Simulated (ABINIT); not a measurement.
CsAu:

```
Au Cs
1.0
     4.25800    0.00000    0.00000
     0.00000    4.25800    0.00000
     0.00000    0.00000    4.25800
Au Cs
1 1
Direct
  0.00000 0.00000 0.00000
  0.50000 0.50000 0.50000
```

Base run:

- Program: ABINIT 10.8.3 (patched build)
- Functional: PBEsol
- Potentials or basis: SPMS NC PBE v1.0
- Cutoff: 490 eV
- k mesh: 4 × 4 × 4
- Occupations: fixed
- Spin: no spin polarisation

Its results: band gap on the k mesh 0.90 eV, indirect (least direct gap 1.53 eV); pressure -0.8 GPa.

Task: The run is repeated on the same cell with these changes: functional from PBEsol to HSE06. What comes out?

Result: Band gap on the k mesh 1.30 eV, indirect (least direct gap 1.93 eV); pressure 0.7 GPa.

HSE06 gives the wider gap, since exact exchange removes part of the self-interaction.

Caveats: the potentials were made for another functional, which shifts forces and pressure; spin-orbit coupling is left out, which moves the levels of the heavy elements; Libxc's HSE differs a little from that of other programs (some runs).

A k mesh can miss the band edges.

Wall times with 2 atoms in the input: PBEsol single point, 8.3 s; HSE06 single point, 32 min. They ran on 8 MPI ranks of AMD EPYC (Zen 3). Launch command: `mpirun --bind-to none -np 8 abinit run.abi > log 2>&1`. This isn't a like-for-like benchmark. The hosts were shared with other jobs.
